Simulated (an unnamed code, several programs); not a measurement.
YCuTe2 (P3m1) from a database of computed structures, relaxed with r2SCAN in the unnamed code (plane waves, PAW): the symmetry is P3m1 (No. 156, trigonal); conventional cell a = 4.348 Å, c = 6.895 Å, 28.22 Å³ an atom. Y has 6 Te at 3.03–3.15 Å; Cu has 4 Te at 2.60–2.61 Å; Te has 1 Cu at 2.61 Å and 3 Y at 3.03 Å; Te has 3 Cu at 2.60 Å and 3 Y at 3.15 Å. The cell was then scaled with its shape and fractional coordinates held, which makes it stiffer than a relaxed compression. (Simulation; spin polarisation is off.)

```csv
V (Å³/atom),E (meV/atom)
26.523,20.85
28.216,0.00
29.063,4.40
29.909,16.75
```

(1) Pass a cubic E = c₀ + c₁u + c₂u² + c₃u³, with u = V − 28.428 Å³, through these points.

(2) Where is the minimum, and what bulk modulus follows?

(3) Predict the energy and the pressure at the withheld volume, 27.370 Å³.

## Answers

(1) c₀ = 0.27, c₁ = +2.651, c₂ = 6.307, c₃ = -0.3956 (meV and Å³).

(2) dE/du = 0 at u = -0.206, so V₀ = 28.22 Å³. B = V₀ d²E/dV² = 28.22 × (2c₂ + 6c₃u) = 28.22 × 13.104 = 370 meV/Å³, and 1 meV/Å³ is 0.16022 GPa: 59 GPa. A third-order Birch-Murnaghan fit to all five points gives 28.22 Å³ and 59 GPa.

(3) With u = -1.058: E ≈ 4.99 meV and P = −dE/dV ≈ +1.93 GPa. The run gives 4.94 meV and, from its stress, +1.92 GPa.

Timing: 5 of the runs behind this (r2SCAN single point; inputs of 4 atoms) needed 12 to 14 s of wall time each (median 13 s), on 2 threads of Arm Neoverse V1. Launch command: `dft run input.yaml --threads 2 --pin off --max-ram 2764MiB --backend cpu --events-out ev --progress --plain --runs-dir out`. The hosts were shared, and the unnamed code was a development build.
